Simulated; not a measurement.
BeNi:

```xyz
2
Lattice="2.5870 0.0129 0.0000 0.0129 2.5870 0.0000 0.0000 0.0000 2.5870" Properties=species:S:1:pos:R:3 pbc="T T T"
Ni    1.3000    1.3000    1.2935
Be    0.0000    0.0000    0.0000
```

The cell comes from a database or a generator and needn't be the stable form of this composition.

The cell isn't the ideal one: strain = 0.01.

Below is the output of the program for this cell. Logs are shortened: lines on timing, memory, paths and dates and some standing lists are left out, and cuts for length are marked.

```text
Warning: RAYON_NUM_THREADS=2 ignored (pool sized by the plan → 2); use --threads N
LAPW: plane waves up to 8.620 Å⁻¹, error target 1.0e-3 eV per atom; small_component_spin mean_spin; Be in spheres of 0.939 Å, 4 of its electrons in bands, Dirac shells []; Ni in spheres of 1.293 Å, 18 of its electrons in bands, Dirac shells [] (how accurate: hamiltonian.pseudopotentials.lapw.basis_error, Limitations)
Engine: dft, aarch64-unknown-linux-gnu
Pseudopotentials: kind: all_electron
Pseudopotential: Ni, LAPW, valence charge 18, lapw/all_electron/scalar/gaussian/Ni, Koelling and Harmon's equation, gaussian nucleus
Pseudopotential: Be, LAPW, valence charge 4, lapw/all_electron/scalar/gaussian/Be, Koelling and Harmon's equation, gaussian nucleus
Functional definition: PBE
  parameter kappa = 0.804
  parameter beta = 0.06672455060314922
  exchange = pbe_x(kappa = kappa, mu = beta*pi^2/3)
  correlation = pbe_c(beta = beta)
Crystal: 2 atoms, lattice volume = 17.313 Å³
Basis set: ecut = 283.12858652383807 eV, 179 PW (Γ), exchange–correlation at level 2
Bands: 16, of which v1, the nominal top of the filled ones, is band 11 counted from 1 (10 counted from 0)
Symmetry: 8 space group operations
Space group: Cmmm (ITA 65), of the structure as read, at distance tolerance 2.6e-5 Å
Magnetic group: BNS 65.481 (UNI 579), of the structure as read, at distance tolerance 2.6e-5 Å
k-points: 64 of 343
Non-local potential: Ni, projectors of the file, none
Non-local potential: Be, projectors of the file, none
Initial density: superposition of atomic densities (chi_scale 0.1, normalization cell)
Starting moments: Σ|m| = 1 μB on 1 of 2 sites
Initial wavefunctions: plane waves of lowest kinetic energy (no species holds an atomic orbital)
[... 23 lines left out ...]
SCF converged after 15 iterations
Magnetization: -0.0000 μB (11.0000 up, 11.0000 down)
Absolute magnetization: 0.0000 μB (∫|ρ↑−ρ↓|)
Spin contamination: 0.0000 ħ² per cell (⟨S²⟩ above its minimum at these occupations)
Per-site moments (μB) at R_I (Å): [(-1.9809201830867096e-5, 1.2934997757253432), (-1.2445275521244525e-6, 0.9394457751028347)]
Free energy (F): -41785.694853 eV
Harris-Foulkes:  -41785.694853 eV  (|F-HF|=2.18e-11)
Internal energy: -41785.682236 eV  (E = F + TS)
E sigma→0 (E₀):  -41785.688545 eV
Entropy (-TS):   -0.012617 eV (-6.308 meV/atom)
Fermi energy:    15.793085 eV
--- Per-component energies (eV) ---
  E_band       = -485.323711
  E_kinetic    = 42447.545691
  E_xc         = -1811.374295
  E_electrostatic = -82421.853632  (all electrons and nuclei)
  E_smearing   = -0.012617  (= −TS)
  E_closure    = 0.000000  (closes the sum)
  E_atoms      = -41773.936618  (free atoms, spherical and without spin; not in F)
  Σ components = -41785.694853   (vs F -41785.694853, Δ=0.00e0)
  Basis errors (estimates in eV, not in F): energy 1.9e-4 per atom: plane waves 1.7e-4 (8.5e-5 summed), levels above the bands 2.5e-80, relativity 3.5e-9, radial functions 2.6e-5, core shells 4.6e-11; eigenvalues (radial functions only) 4.2e-6; not estimated: angular momenta, meshes, grids; target (lapw.basis_error) 1.0e-3; muffin-tin radii Be 0.939 Å, Ni 1.293 Å
--- Forces (eV/Å), atoms counted from 1 ---
  atom   1  Ni     0.00000000    -0.00000000    -0.00000000
  atom   2  Be    -0.00000000     0.00000000     0.00000000
  max |Σ_I F_I| component: 2.17e-30 eV/Å
--- Stress (GPa, compression-positive) ---
        5.496396      -1.470749      -0.000000
       -1.470749       5.496396       0.000000
       -0.000000       0.000000       5.498069
  P = ⅓ Tr σ = 5.4970 GPa (54.970 kbar)
--- Band table (eV; the first three rows and the last of 128) ---
  k-point 0 ↑: bands = ["-87.9940", "-83.9407", "-48.3553", "-48.3515", "-48.3471", "5.0916", "11.9665", "11.9673", "14.2769", "14.2871", "14.2980", "22.5136", "22.5541", "22.5973", "29.8919", "29.8929"]
  k-point 1 ↑: bands = ["-87.9927", "-83.9405", "-48.3664", "-48.3540", "-48.3458", "5.5042", "11.9965", "12.0466", "14.0420", "14.0711", "14.3033", "20.4987", "23.1629", "23.2324", "29.9832", "32.0968"]
  k-point 2 ↑: bands = ["-87.9896", "-83.9402", "-48.3998", "-48.3512", "-48.3430", "6.6729", "11.8541", "12.2296", "13.5789", "13.6214", "14.3399", "17.5139", "24.8422", "24.8817", "30.2394", "34.2946"]
  k-point 63 ↓: bands = ["-87.9745", "-83.9374", "-48.4146", "-48.4115", "-48.4078", "10.8479", "11.0499", "11.0655", "14.6928", "14.6977", "18.2019", "20.2070", "20.2839", "23.3760", "23.4944", "23.6316"]
```

Q: What input gives this log?

A: Single point with PBE, collinear spin, ferromagnetic start. The files as run (others can give the same):

input.yaml
```yaml
crystal:
  lattice:
    - [2.58699959, 0.012934998, 0.0]
    - [0.012934998, 2.58699959, 0.0]
    - [0.0, 0.0, 2.58699959]
  atoms:
    - { symbol: Ni, position: [0.5, 0.5, 0.5], spin: 1.0 }
    - { symbol: Be, position: [0.0, 0.0, 0.0] }
kpoints:
  mp_grid: { grid: [7, 7, 7] }
scf:
  occupations: { method: fermi_dirac, width: 0.05 }
hamiltonian:
  xc: pbe
  pseudopotentials: { kind: all_electron, lapw: { basis_error: 0.001 } }
magnetization:
  spin_polarized: true
output:
  forces: true
  stress: true
  eigenvalues: true
```

Potentials or basis: all-electron LAPW, scalar-relativistic.
The run is started by
```bash
$ dft run input.yaml --threads 2 --pin off --max-ram 6144MiB --backend cpu --events-out ev --progress --plain --runs-dir out
```

Caveat: the k mesh is thin for a metal, which can move the energy by tens of meV per atom; the starting moments weren't kept.

Time and hardware: the PBE single point behind this (2 atoms in its input) took 16 s of wall time on 2 threads of Arm Neoverse V1, with a peak memory of 0.41 GiB. The host was shared, so the time is rough. The program was a development build.
